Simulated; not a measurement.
# YOF: a vibration from a frozen displacement

All numbers below come from DFT PBE, scalar-relativistic, plane waves, PAW. The runs took a 420 eV cutoff, a Γ-centred 6×6×6 mesh and Gaussian smearing (0.05 eV). No spin polarisation. Energies are free energies at this smearing, counted from the undisturbed cell; pressure is positive in compression.

The starting cell (relaxed at this level; it needn't be the usual structure):

```xyz
6
Lattice="1.9098 1.1026 6.3696 -1.9098 1.1026 6.3696 0.0000 -2.2052 6.3696" Properties=species:S:1:pos:R:3 pbc="T T T"
Y     0.0000    0.0000    4.6020
Y     0.0000    0.0000   14.5069
O     0.0000    0.0000    2.3277
O     0.0000    0.0000   16.7812
F     0.0000    0.0000    7.0717
F     0.0000    0.0000   12.0372
```

Atom 5 (F) is moved by x along the Cartesian unit vector (-0.780, -0.450, 0.435); the cell and all other atoms stay fixed. The cell's volume is 80.47 Å³; the moved atoms weigh 18.998 u together and the others 228.808 u.

| x (Å) | ΔE (meV/cell) | total force on the moved atoms along the move (eV/Å) | pressure (GPa) |
| --- | --- | --- | --- |
| -0.2000 | 88.87 | 0.8376 | 0.3731 |
| -0.1333 | 41.09 | 0.5909 | 0.1541 |
| -0.0667 | 10.74 | 0.3148 | 0.0238 |
| 0.0000 | 0.00 | 0.0000 | 0.0031 |
| 0.0333 | 2.88 | -0.1751 | 0.0416 |
| 0.0667 | 11.85 | -0.3648 | 0.1174 |
| 0.1000 | 27.37 | -0.5702 | 0.2341 |
| 0.1333 | 50.04 | -0.7944 | 0.3959 |
| 0.1667 | 80.62 | -1.0406 | 0.6079 |
| 0.2000 | 119.70 | -1.3109 | 0.8740 |

Question: What frequency belongs to this motion?

Answer: The force constant is k = −dF/dx = 5.079 eV/Å², from the parabola through x = -0.0667, 0 and 0.0333. In every cell the moved atoms swing against the rest, so the mass is μ = m₁m₂/(m₁ + m₂) = 17.542 u, and ν̃ = 521.5 cm⁻¹ × √(|k|/μ) = 281 cm⁻¹. Steps this long are already anharmonic: the energies of the same points give k = 4.949 eV/Å², so the harmonic k is uncertain by that gap or more. The pattern needn't be a normal mode: ν̃² is then a weighted mean of the squared nonzero frequencies at the zone centre of this cell, taken without macroscopic field, so it lies between the lowest and the highest of them.

Question: How far does the harmonic law reach?

Answer: At x = -0.200 Å, kx²/2 = 101.57 meV against the computed 88.87 meV (-12.5 %): the well softens in this direction at large amplitude.

Cost: 10 runs of about 0.53 core-minutes in all, on AMD EPYC 9R45 (Zen 5) (shared hosts).